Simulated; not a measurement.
Here is a calculation.

The input input.yaml:

```yaml
crystal:
  lattice:
    - [3.771, 0.0, 0.0]
    - [-1.8855, 3.2657817977, 0.0]
    - [0.0, 0.0, 4.098]
  atoms:
    - { symbol: Yb, position: [0.0, 0.0, 0.0] }
    - { symbol: Si, position: [0.6666666667, 0.3333333333, 0.5] }
    - { symbol: Si, position: [0.3333333333, 0.6666666667, 0.5] }
hamiltonian:
  xc: pbesol
  pseudopotentials: { kind: paw }
magnetization:
  spin_polarized: true
  initial_magnetization: 0.0
  spin_locking: { lock_magnetization: hard }
kpoints:
  mp_grid: { grid: [7, 7, 6] }
scf:
  occupations: { method: fermi_dirac, width: 0.05 }
  lower_state_search: "off"
output:
  forces: true
  stress: true
  eigenvalues: true
```

Potentials or basis: built-in PAW.

Command:

```sh
$ dft run input.yaml --threads 2 --pin off --max-ram 5632MiB --backend cpu --events-out ev --progress --plain --runs-dir out
```

Predict the pressure.

11.3 GPa.

Stress tensor (GPa, compression positive):
```
18.96  0.00  0.00
 0.00 18.96  0.00
 0.00  0.00 -4.06
```

Caveat: spin-orbit coupling is left out, which moves the levels of the heavy elements; the total moment is fixed, so each spin has its own Fermi level; without U or exact exchange the f levels are misplaced, which can close gaps and shift moments and volumes; the PAW data sets come from PBE, with cores solved anew for the run's functional, which leaves a small shift of forces and pressure; the thresholds are loose for stress. The state reached can hang on the start; a lower one may exist.

Cost: the PBEsol single point behind this (3 atoms in its input) took 4.8 s of wall time on 2 threads of Intel Xeon at 2.5 GHz (Skylake/Cascade Lake), with a peak memory of 0.38 GiB. The host was shared with other jobs. The program was a development build.
